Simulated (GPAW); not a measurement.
Set up this calculation in GPAW 26.7.0, as an ASE script.

```
Task                : band structure
Functional          : PBEsol
Potentials or basis : PAW data sets generated in the run's folder for this functional
Cutoff              : 600 eV
Basis               : pw
k mesh              : 6 × 6 × 4
Occupations         : fermi-dirac, width 0.05 eV
Spin                : no spin polarisation
Maxiter             : 150
Band path           : GMKGALHA,LM,KH
Band points         : 100
```

SnAu (Yuanjiangite):

```
CELL_PARAMETERS angstrom
4.31400 0.00000 0.00000
-2.15700 3.73603 0.00000
0.00000 0.00000 5.51200
ATOMIC_POSITIONS crystal
Au 0.00000 0.00000 0.50000
Au 0.00000 0.00000 0.00000
Sn 0.66667 0.33333 0.75000
Sn 0.33333 0.66667 0.25000
```

The input as run:

run.py

```python
from ase import Atoms
from ase.dft.bandgap import bandgap
from ase.io import write
from ase.units import GPa
from gpaw import GPAW, PW, setup_paths

setup_paths.insert(0, '.')

atoms = Atoms(['Au', 'Au', 'Sn', 'Sn'],
              cell=[[4.314, 0.0, 0.0],
                    [-2.157, 3.7360335919, 0.0],
                    [0.0, 0.0, 5.512]],
              scaled_positions=[[0.0, 0.0, 0.5],
                                [0.0, 0.0, 0.0],
                                [0.6666666667, 0.3333333333, 0.75],
                                [0.3333333333, 0.6666666667, 0.25]],
              pbc=True)

calc = GPAW(mode=PW(600),
            xc='PBEsol',
            kpts={'size': (6, 6, 4), 'gamma': True},
            occupations={'name': 'fermi-dirac', 'width': 0.05},
            nbands=43,
            convergence={'density': 1e-05, 'energy': 1e-05},
            maxiter=150,
            txt='gpaw.txt')
atoms.calc = calc
energy = atoms.get_potential_energy()
forces = atoms.get_forces()
stress = atoms.get_stress()
calc.write('gs.gpw')
write('result.traj', atoms)
print(f'Energy: {energy:.6f} eV')
print('Forces (eV/A):')
print(forces.round(4))
print('Stress (GPa):', (stress / GPa).round(3))
print('Fermi level:', round(calc.get_fermi_level(), 4), 'eV')
print(f'Gap: {bandgap(calc)[0]:.4f} eV, direct: {bandgap(calc, direct=True)[0]:.4f} eV')

path = atoms.cell.bandpath('GMKGALHA,LM,KH', npoints=100, eps=1e-4)
bs_calc = calc.fixed_density(kpts=path, symmetry='off', nbands=63,
                             convergence={'bands': 'CBM+6.0', 'eigenstates': 1e-6}, txt='bands.txt')
bs = bs_calc.band_structure()
bs.write('bs.json')
print(f'Gap on the path: {bandgap(bs_calc)[0]:.4f} eV')
```

Potentials or basis: PAW data sets generated in the run's folder for this functional, pw.

Command:

```console
$ gpaw-setup -f PBEsol Au Sn
$ OMP_NUM_THREADS=1 python run.py
```

It gave:

```yaml
Pressure: 1.7 GPa
Band_gap_along_the_path: none (metal or under the smearing width)
```

Caveat: with these Cu and Au data sets, volumes or pressures lay over 1.5 % or 2 GPa off other programs in two to four cells of ten; spin-orbit coupling is left out, which moves the levels of the heavy elements.

Run time: 96 s on 1 thread of AMD EPYC 9R45 96-Core Processor (Zen 5), on a shared host, peak memory 0.64 GiB.
